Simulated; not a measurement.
**ZrPbO3 under pressure: fit and missing row**

ZrPbO3, Amm2, a = 4.115 Å, b = 5.862 Å, c = 5.996 Å. The structure is a Materials Project entry; whether it is the stable form wasn't checked. The program: PBEsol, PAW, 420 eV, Γ-centred 6×6×6 mesh on 5 atoms, Gaussian smearing 0.02 eV; no spin polarisation. Cell and atoms are relaxed at each pressure, and no other structure is tried, so the rows at high pressure may lie past a change of phase.

| V (Å³/atom) | P (GPa) |
| --- | --- |
| 10.880 | 59.99 |
| 12.296 | 29.99 |
| 13.195 | 15.01 |
| 13.713 | 8.00 |
| ? | 3.04 |
| 14.463 | 0.00 |
| 14.818 | -3.00 |

Take V0 = 14.463 Å³/atom, fit the third-order Birch–Murnaghan form to the other rows, and predict the missing volume.

With the Eulerian strain f = ½[(V0/V)^(2/3) − 1] and y = P/[3f(1 + 2f)^(5/2)], the form is the line y = B0 + 1.5 B0 (B0′ − 4) f. Rows (f, y): 0.10449, 119.1; 0.05714, 133.5; 0.03154, 136.1; 0.01807, 135.0; -0.00802, 129.8. Means f = 0.04064, y = 130.70; Σ(Δf)² = 0.007309, ΣΔfΔy = -0.7969; the slope is their ratio. y = 135.1 − 109.0 f GPa, so B0 = 135.1 GPa and B0′ = 4 + 2 × (-109.0)/(3 × 135.1) = 3.46. P = 3.04 GPa is met at f = 0.00728 (y = 134.31), so V = V0 (1 + 2f)^(−3/2) = 14.153 Å³/atom. The run gave 14.151 Å³/atom, so the fit is 0.002 Å³/atom too high, within the rms miss on the fitted rows (0.047 Å³/atom). With a term in f² added B0′ becomes 5.14, so this figure hangs on the form.

The mesh isn't the same in all rows (6×6×6, 8×8×8). Spin–orbit coupling is left out, which can shift energies with elements as heavy as these.

Cost: 7 runs of about 16 core-minutes in all, on Arm Neoverse V1 (shared hosts).